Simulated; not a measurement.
Phonons of Pb (Fm-3m)

```xyz
1
Lattice="0.0000 2.4965 2.4965 2.4965 0.0000 2.4965 2.4965 2.4965 0.0000" Properties=species:S:1:pos:R:3 pbc="T T T"
Pb    0.0000    0.0000    0.0000
```

Unless marked otherwise, the numbers come from r²SCAN, all-electron LAPW, scalar-relativistic. k mesh 16×16×16, Fermi-Dirac smearing of 0.100 eV, basis error target 1 meV/atom. The cell was relaxed by PAW under this functional.

Atoms are displaced by 0.01 Å in the smallest supercells that hold the wave vectors of a 4×4×4 mesh. Negative values stand for unstable modes.

What are the phonon energies at the solved wave vectors, in cm⁻¹?

```
                 q  point      modes (cm⁻¹)
 0.250 0.000 0.000      –   22.8 (×2), 53.1
 0.500 0.000 0.000      L   29.2 (×2), 64.5
 0.250 0.250 0.000      –   32.8 (×2), 59.2
 0.500 0.250 0.000      –  35.2, 48.5, 56.4
-0.250 0.250 0.000      –  33.1, 48.2, 62.6
 0.500 0.500 0.000      X   25.0 (×2), 48.4
-0.250 0.500 0.250      W   49.6 (×2), 50.3
```

Is the structure dynamically stable at these wave vectors?

Yes, no mode is unstable there; wave vectors off this mesh aren't tested.

How well do frozen-core PAW files reproduce these all-electron values?

With a cutoff of 500 eV and displacements of 0.0025 Å, the r.m.s. difference over the modes is 0.1 cm⁻¹; the largest difference is 48.7 (PAW) against 48.4 cm⁻¹ (LAPW).

Dispersion interpolated along Gamma–X–U–K–Gamma–L–W–X (exact only at the mesh points), cm⁻¹:

```tsv
distance (Å⁻¹)	ω1	ω2	ω3
0.000	0	0	0
0.419	25	25	46
0.839	34	34	61
1.258	25	25	48
1.407	27	30	49
1.555	31	40	52
1.703	35	50	54
1.960	42	53	54
2.217	42	53	54
2.474	35	50	54
2.919	33	48	63
3.364	20	26	46
3.809	0	0	0
4.172	17	17	40
4.535	26	26	60
4.899	29	29	64
5.195	34	44	61
5.492	43	52	55
5.788	50	50	50
5.998	41	45	52
6.208	30	33	50
6.418	25	25	48
```

Limits of these numbers: responses of metals move with mesh and smearing; no spin-orbit coupling on heavy atoms; the frozen-core PAW files of the compared runs were fitted under PBE, their cores solved anew for this functional.

Time and hardware: of two timed runs behind this (r2SCAN phonon), the shorter took 13 min of wall time and the longer 29 min, on 2 threads of Intel Xeon 6975P-C (Granite Rapids). Launch command: `dft run input.yaml --threads 2 --pin off --max-ram 10240MiB --backend cpu --events-out ev --progress --plain --runs-dir out`. The hosts were shared, so the times are rough. The program was a development build.
